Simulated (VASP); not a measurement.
MgSe: equation of state with PBE

The system is MgSe.

```
CELL_PARAMETERS angstrom
4.22147 0.00000 0.00000
-2.11073 3.65590 0.00000
0.00000 0.00000 6.81672
ATOMIC_POSITIONS crystal
Se 0.33333 0.66667 0.37669
Se 0.66667 0.33333 0.87669
Mg 0.33333 0.66667 0.99831
Mg 0.66667 0.33333 0.49831
```

The cell comes from a database or a generator and needn't be the stable form of this composition.

```json
{"Program": "VASP 6.6.1", "Task": "equation of state", "Functional": "PBE", "Potentials or basis": "VASP PAW PBE potentials, release 64 (Se, Mg)", "Cutoff": "520 eV", "k mesh": "7 × 7 × 4", "Occupations": "fermi-dirac, width 0.05 eV", "Spin": "no spin polarisation", "Further INCAR settings": "ALGO = Normal; EDIFF = 1e-07; NBANDS = 16"}
```

| Quantity | Value |
| --- | --- |
| Equilibrium volume | 26.90 Å³/atom |
| Bulk modulus at fixed shape and positions | 45 GPa |
| Pressure derivative of the bulk modulus | 4.1 |

Energy against volume, from the lowest point:
```tsv
volume (Å³/atom)	energy (meV/atom)
24.723	28.84
25.249	16.01
25.775	7.17
26.301	1.95
26.827	0.00
27.353	1.00
27.879	4.67
```

All runs of the series together: 6.2 min on 1 thread of Intel(R) Xeon(R) Platinum 8375C CPU @ 2.90GHz (Ice Lake), on a shared host.

Caveat: the cell was scaled at fixed shape and fractional positions, which overstates the stiffness of a crystal with free parameters, most of all of layers and chains.
